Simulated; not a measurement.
# Cd$_{3}$As$_{2}$: computed properties

Computed with DFT PBE, scalar-relativistic, plane waves, PAW.

Settings: cutoff 420 eV, Γ-centred mesh 6×6×6 on the computed 10-atom cell, Gaussian smearing of 0.10 eV; no spin polarisation.

The structure is relaxed at this level of theory with its symmetry kept. Whether it is the stable form of this composition wasn't checked.

```
Cd As
1.0
     6.46286    0.00000    0.00000
     0.00000    6.46286    0.00000
     0.00000    0.00000    6.46286
Cd As
6 4
Direct
  0.50000 0.00000 0.50000
  0.50000 0.50000 0.00000
  0.00000 0.50000 0.00000
  0.00000 0.00000 0.50000
  0.50000 0.00000 0.00000
  0.00000 0.50000 0.50000
  0.25000 0.75000 0.75000
  0.75000 0.75000 0.25000
  0.75000 0.25000 0.75000
  0.25000 0.25000 0.25000
```

Problem. Formation energy from the elements' standard states (uncorrected)?

Solution. +0.058 eV/atom.

Problem. Density of states at the Fermi level?

Solution. 0.52 states/eV per cell.

Problem. Löwdin character within 0.5 eV of the Fermi level?

Solution. As 4p 72 %, Cd 5s 17 %, unprojected 6 %.

Problem. Bulk modulus?

Solution. 45 GPa.

Problem. Its pressure derivative?

Solution. 4.9.

Problem. Bader charges (e)?

Solution. Cd (6 in the cell) 0.46, As (4 in the cell) -0.69.

Cost: 9 runs of about 10 core-minutes in all, on Arm Neoverse V1 (shared hosts).